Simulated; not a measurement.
TiRh: the effect of functional

The system is TiRh.

```xyz
2
Lattice="3.1358 0.0000 0.0000 0.0000 3.1358 0.0000 0.0000 0.0000 3.1358" Properties=species:S:1:pos:R:3 pbc="T T T"
Rh    0.0000    0.0000    0.0000
Ti    1.5679    1.5679    1.5679
```

The cell comes from a database or a generator and needn't be the stable form of this composition.

The cell isn't the ideal one: volume scaled by 1.02.

Alike in all runs:

| Property | Result |
| --- | --- |
| Program | unnamed code |
| Task | single point |
| Potentials or basis | built-in PAW |
| k mesh | 9 × 9 × 9 |
| Occupations | fermi-dirac, width 0.05 eV |
| Spin | no spin polarisation |

Task: One run gave: pressure -11.2 GPa. Which functional did it use?
A. PBEsol
B. LDA
C. r2SCAN

Result: A.

| functional | cutoff | pressure (GPa) |
| --- | --- | --- |
| LDA | 420 eV (not typed: the program's choice for these potentials) | -16.1 |
| PBEsol | 420 eV (not typed: the program's choice for these potentials) | -11.2 |
| r2SCAN | 500 eV (not typed: the program's choice for these potentials) | -8.0 |

Caveats: the PAW data sets come from PBE, with cores solved anew for the run's functional, which leaves a small shift of forces and pressure.

Wall time of the runs with 2 atoms in the input: LDA single point, 1.9 s; PBEsol single point, 2.6 s; r2SCAN single point, 5 s. They ran on 2 threads of Intel Xeon at 2.5 GHz (Skylake/Cascade Lake). This isn't a like-for-like benchmark. The hosts were shared with other jobs. The program was a development build.
